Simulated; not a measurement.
# Ba2ZnN2: the cost of one run

Computed with an electronic-structure code (DFT, levels as named, plane waves, PAW, unless a step's input says otherwise).

### Step 1. The starting structure

Symmetry: I4/mmm, No. 139, tetragonal system. The conventional cell has a = 4.152 Å, b = 4.152 Å, c = 13.055 Å, α = 90.00°, β = 90.00°, γ = 90.00°. Around Ba (site symmetry 4mm) lie 5 N at 2.65 to 2.94 Å. Zn (site symmetry 4/mmm) has 2 N at 1.84 Å as nearest neighbours. 

Structure file:

```cif
data_structure
_symmetry_space_group_name_H-M 'I4/mmm'
_symmetry_Int_Tables_number 139
_cell_length_a 4.1520
_cell_length_b 4.1520
_cell_length_c 13.0550
_cell_angle_alpha 90.000
_cell_angle_beta 90.000
_cell_angle_gamma 90.000
_cell_volume 225.06
loop_
_atom_site_label
_atom_site_type_symbol
_atom_site_symmetry_multiplicity
_atom_site_Wyckoff_symbol
_atom_site_fract_x
_atom_site_fract_y
_atom_site_fract_z
_atom_site_occupancy
Ba1 Ba 4 e 0.00000 0.00000 0.34430 1
Zn1 Zn 2 a 0.00000 0.00000 0.00000 1
N1 N 4 e 0.00000 0.00000 0.14110 1
```

### Step 2. PBE: cell and atoms

Input file input.yaml:

```yaml
crystal:
  lattice:
    - [-2.076, 2.076, 6.5275]
    - [2.076, -2.076, 6.5275]
    - [2.076, 2.076, -6.5275]
  atoms:
    - { symbol: Ba, position: [0.3443, 0.3443, 0.0] }
    - { symbol: Ba, position: [0.6557, 0.6557, 0.0] }
    - { symbol: Zn, position: [0.0, 0.0, 0.0] }
    - { symbol: "N", position: [0.1411, 0.1411, 0.0] }
    - { symbol: "N", position: [0.8589, 0.8589, 0.0] }
  symmetry: { tolerance: 0.0003 }
hamiltonian:
  xc: pbe
  pseudopotentials: { kind: paw, paw: { folder: soft_1 } }
basis:
  ecutwfc: 420
magnetization:
  spin_polarized: false
scf:
  occupations: { method: fermi_dirac, width: 0.02 }
kpoints:
  mp_grid: { grid: [8, 8, 8], shift: [0, 0, 0] }
output:
  forces: true
  stress: true
  eigenvalues: true
relax:
  max_steps: 60
  cell: {}
```

Launch:

```console
dft run input.yaml --threads 2 --pin off --max-ram 5632MiB --backend cpu --events-out ev --progress --plain --runs-dir out
```

**Question.** How long does this run take on 2 threads of AMD EPYC 9R45 (Zen 5), shared host, and how much memory does it need?

About 14 s, with a peak of 0.55 GiB.
